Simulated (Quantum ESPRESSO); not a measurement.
The system is CdCl2.

```xyz
3
Lattice="1.9250 1.1114 5.8200 -1.9250 1.1114 5.8200 0.0000 -2.2228 5.8200" Properties=species:S:1:pos:R:3 pbc="T T T"
Cd    0.0000    0.0000    0.0000
Cl    0.0000    0.0000   13.0950
Cl    0.0000    0.0000    4.3650
```

Base run:

```yaml
Program: Quantum ESPRESSO 7.5
Functional: LDA
Potentials_or_basis: GBRV 1.5 LDA
Cutoff: 612 eV
Density_cutoff: 4898 eV
k_mesh: 8 × 8 × 8
Occupations: fermi-dirac, width 0.05 eV
Spin: no spin polarisation
```

Its results: band gap on the k mesh 3.06 eV, indirect (least direct gap 3.28 eV); pressure -3.4 GPa; largest force 0.421 eV/Å.

The run is repeated on the same cell with these changes: functional from LDA to PBEsol; potentials or basis from GBRV 1.5 LDA to GBRV 1.5 PBEsol. What comes out?

Band gap on the k mesh 3.25 eV, indirect (least direct gap 3.48 eV); pressure -1.1 GPa; largest force 0.283 eV/Å.

Caveats: the cell's inner coordinates are idealised or old, which leaves forces on the atoms.

Wall time of the runs with 3 atoms in the input: PBEsol band structure, 2.8 min; LDA band structure, 2.9 min. They ran on 2 MPI ranks of Arm Neoverse V2. The times give a sense of scale, and aren't a controlled comparison. The hosts were shared with other jobs.
